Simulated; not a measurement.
MgTe: the effect of functional

Crystal: MgTe.

```xyz
4
Lattice="4.5499 0.0000 0.0000 -2.2750 3.9404 0.0000 0.0000 0.0000 7.3785" Properties=species:S:1:pos:R:3 pbc="T T T"
Te    2.2750    1.3135    6.5300
Te    0.0000    2.6269    2.8407
Mg    2.2750    1.3135    3.6893
Mg    0.0000    2.6269    0.0000
```

The cell isn't the ideal one: volume scaled by 1.02.

Alike in all runs:

| Quantity | Value |
| --- | --- |
| Program | unnamed code |
| Task | single point |
| Potentials or basis | built-in PAW |
| k mesh | 7 × 7 × 4 |
| Occupations | fermi-dirac, width 0.05 eV |
| Spin | no spin polarisation |

```tsv
functional	cutoff	gap on the mesh (eV)	pressure (GPa)	largest force (eV/Å)
PBEsol	420 eV (not typed: the program's choice for these potentials)	2.34	0.4	0.21
r2SCAN	500 eV (not typed: the program's choice for these potentials)	?	?	?
LDA	420 eV (not typed: the program's choice for these potentials)	2.23	-0.8	0.21
```

What does the run with functional r2SCAN give?

gap on the mesh 3.17 eV; pressure 0.9 GPa; largest force 0.23 eV/Å.

Caveats: odd divisions of the mesh miss points on the zone boundary, where band edges often lie, so the gap on the mesh can be too wide; spin-orbit coupling is left out, which moves the levels of the heavy elements; the PAW data sets come from PBE, with cores solved anew for the run's functional, which leaves a small shift of forces and pressure.

A k mesh can miss the band edges.

Runs at the PBE level aren't shown here.

Wall-clock times with 4 atoms in the input: PBEsol single point, 7.8 s; LDA single point, 10 s; r2SCAN single point, 14 s. They ran on one thread of Intel Xeon at 2.3 GHz. Launch command: `dft run input.yaml --threads 1 --pin off --max-ram 3584MiB --backend cpu --events-out ev --progress --plain --runs-dir out`. The times give a sense of scale, and aren't a controlled comparison. The hosts were shared with other jobs. The program was a development build.
